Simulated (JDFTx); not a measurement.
# TaC (Fm-3m) in JDFTx: a series of runs, part 2 of 2

JDFTx 1.7.0 (patched build). Earlier steps stand in the parts before.

## Step 3: Relaxation of the atoms, PBE (relaxed cell strained by 0.01 in Voigt component 1)

Input file TaC.in:

```
lattice \
    0.0000000000     4.2696941906     4.2696941906 \
    4.2274199907     0.0000000000     4.2274199907 \
    4.2274199907     4.2274199907     0.0000000000
coords-type Lattice
ion Ta     0.0000000000     0.0000000000     0.0000000000 1
ion C      0.5000000000     0.5000000000     0.5000000000 1

ion-species pseudo/Ta.upf
ion-species pseudo/C.upf
elec-cutoff 41 328
elec-ex-corr gga-PBE
kpoint-folding 10 10 10
elec-smearing Fermi 0.0018374661
elec-n-bands 14
electronic-SCF nIterations 100 energyDiffThreshold 1e-10
electronic-minimize nIterations 30 energyDiffThreshold 1e-7
forces-output-coords Cartesian
ionic-minimize nIterations 20 energyDiffThreshold 1e-8 knormThreshold 2e-5

dump-name run.$VAR
dump End Ecomponents EigStats BandEigs Kpoints Forces Stress ElecDensity Dtot KEdensity
```

Potentials or basis: PseudoDojo-SR-PBE-0.5-standard.

The run is started by

```bash
jdftx -c 1 -i TaC.in -o TaC.out
```

Output:

```text
*************** JDFTx 1.7.0 (patched build) ***************

Input parsed successfully to the following command list (including defaults):
[... the input with its defaults ...]

---------- Setting up symmetries ----------

Non-trivial transmission matrix:
[   1   0   0  ]
[   0   1   0  ]
[   0  -1   1  ]
with reduced lattice vectors:
[      0.000000      0.000000      4.269694  ]
[      4.227420     -4.227420      4.227420  ]
[      4.227420      4.227420      0.000000  ]

Found 16 point-group symmetries of the bravais lattice
Found 16 space-group symmetries with basis
Applied RMS atom displacement 0 bohrs to make symmetries exact.

---------- Initializing the Grid ----------
R =
[            0      4.26969      4.26969  ]
[      4.22742            0      4.22742  ]
[      4.22742      4.22742            0  ]
unit cell volume = 152.608
G =
[  -0.735789   0.743147   0.743147  ]
[   0.735789  -0.743147   0.743147  ]
[   0.735789   0.743147  -0.743147  ]
Minimum fftbox size, Smin = [  52  52  52  ]
Chosen fftbox size, S = [  54  54  54  ]

---------- Initializing tighter grid for wavefunction operations ----------
R =
[            0      4.26969      4.26969  ]
[      4.22742            0      4.22742  ]
[      4.22742      4.22742            0  ]
unit cell volume = 152.608
G =
[  -0.735789   0.743147   0.743147  ]
[   0.735789  -0.743147   0.743147  ]
[   0.735789   0.743147  -0.743147  ]
Minimum fftbox size, Smin = [  36  36  36  ]
Chosen fftbox size, S = [  36  36  36  ]

---------- Exchange Correlation functional ----------
Initalized PBE GGA exchange.
Initalized PBE GGA correlation.

---------- Setting up pseudopotentials ----------
Width of ionic core gaussian charges (only for fluid interactions / plotting) set to 0

Reading pseudopotential file 'pseudo/Ta.upf':
  'Ta' pseudopotential, 'PBE' functional
  Generated using ONCVPSP code by D. R. Hamann
  13 valence electrons, 4 orbitals, 8 projectors, 1001 radial grid points, with lMax = 3
    5S    l: 0   occupation:  2.0   eigenvalue: -2.682802
    5P    l: 1   occupation:  6.0   eigenvalue: -1.447891
    5D    l: 2   occupation:  3.0   eigenvalue: -0.131962
    6S    l: 0   occupation:  2.0   eigenvalue: -0.200010
  Core radius for overlap checks: 2.22 bohrs.

Reading pseudopotential file 'pseudo/C.upf':
  'C' pseudopotential, 'PBE' functional
  Generated using ONCVPSP code by D. R. Hamann
  4 valence electrons, 2 orbitals, 4 projectors, 1001 radial grid points, with lMax = 1
    2S    l: 0   occupation:  2.0   eigenvalue: -0.505335
    2P    l: 1   occupation:  2.0   eigenvalue: -0.194238
  Core radius for overlap checks: 1.21 bohrs.

Initialized 2 species with 2 total atoms.

Folded 1 k-points by 10x10x10 to 1000 k-points.

---------- Setting up k-points, bands, fillings ----------
Reduced to 102 k-points under symmetry.
Computing the number of bands and number of electrons
Calculating initial fillings.
nElectrons:  17.000000   nBands: 14   nStates: 102

----- Setting up reduced wavefunction bases (one per k-point) -----
average nbasis = 1913.871 , ideal nbasis = 1913.583

---------- Setting up ewald sum ----------
Optimum gaussian width for ewald sums = 1.926395 bohr.
Real space sum over 1331 unit cells with max indices [  5  5  5  ]
Reciprocal space sum over 2197 terms with max indices [  6  6  6  ]

---------- Allocating electronic variables ----------
Initializing wave functions:  linear combination of atomic orbitals
Ta pseudo-atom occupations:   s ( 2 2 )  p ( 6 )  d ( 3 )
C pseudo-atom occupations:   s ( 2 )  p ( 2 )
	FillingsUpdate:  mu: +0.711202941  nElectrons: 17.000000
LCAOMinimize: Iter:   0  F: -64.6208467789136733  |grad|_K:  6.420e-03  alpha:  1.000e+00
	FillingsUpdate:  mu: +0.732217260  nElectrons: 17.000000
LCAOMinimize: Iter:   1  F: -64.7921151637898163  |grad|_K:  5.741e-04  alpha:  2.957e-01  linmin: -4.722e-01  cgtest:  9.075e-01
LCAOMinimize: Encountered beta<0, resetting CG.
[... 7 lines of inner loops ...]
LCAOMinimize: 	Predicted alpha/alphaT>3.000000, increasing alphaT to 9.013945e-01.
	FillingsUpdate:  mu: +0.729907613  nElectrons: 17.000000
LCAOMinimize: Iter:   5  F: -64.7932870747867611  |grad|_K:  3.498e-08  alpha:  9.379e-01  linmin:  6.456e-04  cgtest:  2.139e-03
LCAOMinimize: Converged (|Delta F|<1.000000e-06 for 2 iters).

-------- Electronic minimization -----------
Will mix electronic density at each iteration.
	FillingsUpdate:  mu: +0.729907613  nElectrons: 17.000000
	FillingsUpdate:  mu: +0.716822657  nElectrons: 17.000000
SCF: Cycle:  0   F: -64.839608890271819   dF: -4.632e-02   |Residual|: 5.675e-02   |deigs|: 2.468e-02
	FillingsUpdate:  mu: +0.714765502  nElectrons: 17.000000
SCF: Cycle:  1   F: -64.841051839452561   dF: -1.443e-03   |Residual|: 2.473e-02   |deigs|: 7.030e-03
	FillingsUpdate:  mu: +0.712236719  nElectrons: 17.000000
SCF: Cycle:  2   F: -64.841242701474116   dF: -1.909e-04   |Residual|: 7.742e-03   |deigs|: 4.610e-03
	FillingsUpdate:  mu: +0.711582298  nElectrons: 17.000000
SCF: Cycle:  3   F: -64.841253016173667   dF: -1.031e-05   |Residual|: 1.804e-03   |deigs|: 1.135e-03
	FillingsUpdate:  mu: +0.711735367  nElectrons: 17.000000
SCF: Cycle:  4   F: -64.841254313476384   dF: -1.297e-06   |Residual|: 4.024e-04   |deigs|: 3.463e-04
	FillingsUpdate:  mu: +0.711707815  nElectrons: 17.000000
SCF: Cycle:  5   F: -64.841254477183142   dF: -1.637e-07   |Residual|: 1.328e-04   |deigs|: 6.615e-05
	FillingsUpdate:  mu: +0.711697979  nElectrons: 17.000000
SCF: Cycle:  6   F: -64.841254492639820   dF: -1.546e-08   |Residual|: 6.762e-05   |deigs|: 3.421e-05
	FillingsUpdate:  mu: +0.711704455  nElectrons: 17.000000
SCF: Cycle:  7   F: -64.841254496022586   dF: -3.383e-09   |Residual|: 1.416e-05   |deigs|: 2.202e-05
	FillingsUpdate:  mu: +0.711705086  nElectrons: 17.000000
SCF: Cycle:  8   F: -64.841254496641326   dF: -6.187e-10   |Residual|: 1.048e-05   |deigs|: 1.402e-05
	FillingsUpdate:  mu: +0.711703739  nElectrons: 17.000000
SCF: Cycle:  9   F: -64.841254496778220   dF: -1.369e-10   |Residual|: 7.364e-06   |deigs|: 3.609e-05
	FillingsUpdate:  mu: +0.711704410  nElectrons: 17.000000
SCF: Cycle: 10   F: -64.841254496851235   dF: -7.302e-11   |Residual|: 9.750e-07   |deigs|: 1.404e-05
	FillingsUpdate:  mu: +0.711704422  nElectrons: 17.000000
SCF: Cycle: 11   F: -64.841254496859719   dF: -8.484e-12   |Residual|: 1.248e-06   |deigs|: 5.955e-06
SCF: Converged (|Delta E|<1.000000e-10 for 2 iters).

Setting wave functions to eigenvectors of Hamiltonian

# Stress tensor in Cartesian coordinates [Eh/a0^3]:
[  0.000248112            0            0  ]
[            0  3.25649e-05            0  ]
[            0            0  3.25649e-05  ]

# Ionic positions in lattice coordinates:
ion Ta   0.000000000000000   0.000000000000000   0.000000000000000 1
ion C   0.500000000000000   0.500000000000000   0.500000000000000 1

# Forces in Cartesian coordinates:
force Ta  -0.000000000000000   0.000000000000000  -0.000000000000000 1
force C   0.000000000000000   0.000000000000000  -0.000000000000000 1

# Energy components:
   Eewald =      -56.6733067570384605
       EH =        7.3575256174357966
     Eloc =      -30.4990091020957585
      Enl =        4.4335483366657336
      Exc =      -16.9646889930411078
 Exc_core =        6.3304771691198960
       KE =       21.1743018991430816
-------------------------------------
     Etot =      -64.8411518298107978
       TS =        0.0001026670489209
-------------------------------------
        F =      -64.8412544968597189

IonicMinimize: Iter:   0  F: -64.841254496859719  |grad|_K:  3.350e-47
IonicMinimize: Converged (|grad|_K<2.000000e-05).

#--- Lowdin population analysis ---
# oxidation-state Ta +0.825
# oxidation-state C -0.773

Dumping 'run.eigStats' ...
	eMin: -1.817948 at state 0 ( [ +0.000000 +0.000000 +0.000000 ] spin 0 )
	HOMO: +0.710875 at state 2 ( [ +0.000000 +0.000000 +0.200000 ] spin 0 )
	mu  : +0.711704
	LUMO: +0.716142 at state 79 ( [ +0.300000 +0.000000 -0.400000 ] spin 0 )
	eMax: +1.164121 at state 73 ( [ +0.200000 +0.400000 -0.300000 ] spin 0 )
	HOMO-LUMO gap: +0.005267
	Optical gap  : +0.027267 at state 2 ( [ +0.000000 +0.000000 +0.200000 ] spin 0 )
Done!
[note: the HOMO, LUMO and gaps printed at the end count levels as full or empty at half filling, so they show a gap where a level is partly filled]
```

Hardware: 1 thread of AMD EPYC 9R14 (Zen 4), shared host.

What came out:

```
Free energy             : -1764.4204 eV
Pressure after relaxing : -3.1 GPa
Band gap on the k mesh  : none (metal or under the smearing width)
Loewdin charges         : Ta +0.82; C -0.77 e
```

Final structure:
```
CELL_PARAMETERS angstrom
0.00000 2.23705 2.23705
2.25942 0.00000 2.23705
2.25942 2.23705 0.00000
ATOMIC_POSITIONS crystal
Ta 0.00000 0.00000 0.00000
C 0.50000 0.50000 0.50000
```

Caveat: the relaxation stopped at its first step, so nothing moved. The run has no spin-orbit coupling, so splittings on Ta are missing.

## Step 4: Relaxation of the atoms, PBE (relaxed cell strained by -0.01 in Voigt component 1)

TaC.in, as its differences from that of step 3:

```diff
@@ -1,3 +1,3 @@
 lattice \
-    0.0000000000     4.2696941906     4.2696941906 \
+    0.0000000000     4.1851457908     4.1851457908 \
     4.2274199907     0.0000000000     4.2274199907 \
```

The run is started by

```bash
jdftx -c 1 -i TaC.in -o TaC.out
```

It converged, with:

```yaml
Free_energy: -1764.4198 eV
Energy_gained_by_relaxing: 0.0 meV/atom
Ionic_steps: 3
Pressure_after_relaxing: 3.4 GPa
Band_gap_on_the_k_mesh: none (metal or under the smearing width)
Loewdin_charges: Ta +0.81; C -0.76 e
```

Stress tensor (GPa, compression positive):
```
8.16 0.00 0.00
0.00 1.04 0.00
0.00 0.00 1.04
```

Final structure:
```xyz
2
Lattice="0.0000 2.2371 2.2371 2.2147 0.0000 2.2371 2.2147 2.2371 0.0000" Properties=species:S:1:pos:R:3 pbc="T T T"
Ta    0.0000    0.0000    0.0000
C     2.2147    2.2371    2.2371
```

Levels at points of the mesh, in eV from the Fermi level:
```
           k point  band 6  band 7  band 8  band 9  band 10  band 11  band 12
(0.00, 0.00, 0.00)   -1.31   -1.31   -1.19   -0.49    -0.49    -0.44     0.65
(0.00, 0.00, 0.50)   -8.68   -5.44   -5.42    2.72     2.81     3.73     5.36
(0.00, 0.50, 0.50)   -4.51   -4.49   -1.79   -1.79     2.67     4.14     4.14
(0.50, 0.00, 0.50)   -4.63   -4.47   -1.75   -1.70     2.66     4.07     4.20
```

## Step 5: Relaxation of the atoms, PBE (relaxed cell strained by 0.01 in Voigt component 4)

TaC.in, as its differences from that of step 4:

```diff
@@ -1,5 +1,5 @@
 lattice \
-    0.0000000000     4.1851457908     4.1851457908 \
-    4.2274199907     0.0000000000     4.2274199907 \
-    4.2274199907     4.2274199907     0.0000000000
+    0.0000000000     4.2274199907     4.2274199907 \
+    4.2485570907     0.0211371000     4.2274199907 \
+    4.2485570907     4.2274199907     0.0211371000
 coords-type Lattice
```

The run is started by

```bash
jdftx -c 1 -i TaC.in -o TaC.out
```

Hardware: 1 thread of AMD EPYC 9R14 (Zen 4), shared host.

It converged, with:

* Free energy: -1764.4243 eV
* Pressure after relaxing: 0.0 GPa
* Band gap on the k mesh: none (metal or under the smearing width)
* Loewdin charges: Ta +0.82; C -0.77 e

Stress tensor (GPa, compression positive):
```
 0.01  0.00  0.00
 0.00  0.04 -1.81
 0.00 -1.81  0.04
```

Final structure:
```yaml
crystal:
  lattice:
    - [0.00000, 2.24824, 2.24824]
    - [2.23705, 0.01119, 2.23705]
    - [2.23705, 2.23705, 0.01119]
  atoms:
    - { symbol: Ta, position: [0.00000, 0.00000, 0.00000] }
    - { symbol: C, position: [0.50000, 0.50000, 0.50000] }
```

Levels at points of the mesh, in eV from the Fermi level:
```csv
k point,band 5,band 6,band 7,band 8,band 9,band 10,band 11,band 12
"(0.00, 0.00, 0.00)",-14.68,-1.33,-1.26,-1.18,-0.51,-0.47,-0.43,0.70
"(0.00, 0.00, 0.50)",-10.32,-8.60,-5.45,-5.37,2.69,2.79,3.71,5.30
"(0.00, 0.50, 0.50)",-12.60,-4.58,-4.42,-1.81,-1.69,2.62,4.07,4.07
"(0.50, 0.00, 0.00)",-10.36,-8.62,-5.39,-5.30,2.63,2.75,3.66,5.36
"(0.50, 0.00, 0.50)",-12.59,-4.58,-4.42,-1.75,-1.75,2.62,4.07,4.07
```

Caveat: the relaxation stopped at its first step, so nothing moved. Spin-orbit coupling is left out, which matters for the levels of Ta.

## Step 6: Summary

| task | cell | gap on the mesh (eV) | pressure (GPa) |
| --- | --- | --- | --- |
| relaxation of cell and atoms | relaxed | none | 0.0 |
| relaxation of the atoms | atoms relaxed from: relaxed cell strained by 0.01 in Voigt component 1 | none | -3.1 |
| relaxation of the atoms | atoms relaxed from: relaxed cell strained by -0.01 in Voigt component 1 | none | 3.4 |
| relaxation of the atoms | atoms relaxed from: relaxed cell strained by 0.01 in Voigt component 4 | none | 0.0 |

Alike in all rows: level PBE; potentials or basis PseudoDojo-SR-PBE-0.5-standard; no spin polarisation; k mesh 10 × 10 × 10; cutoff (eV) 1116; smearing fermi-dirac 0.05 eV.

Caveats: the relaxation stopped at its first step, so nothing moved (some runs).

Absolute energies hang on the potentials; compare differences alone.
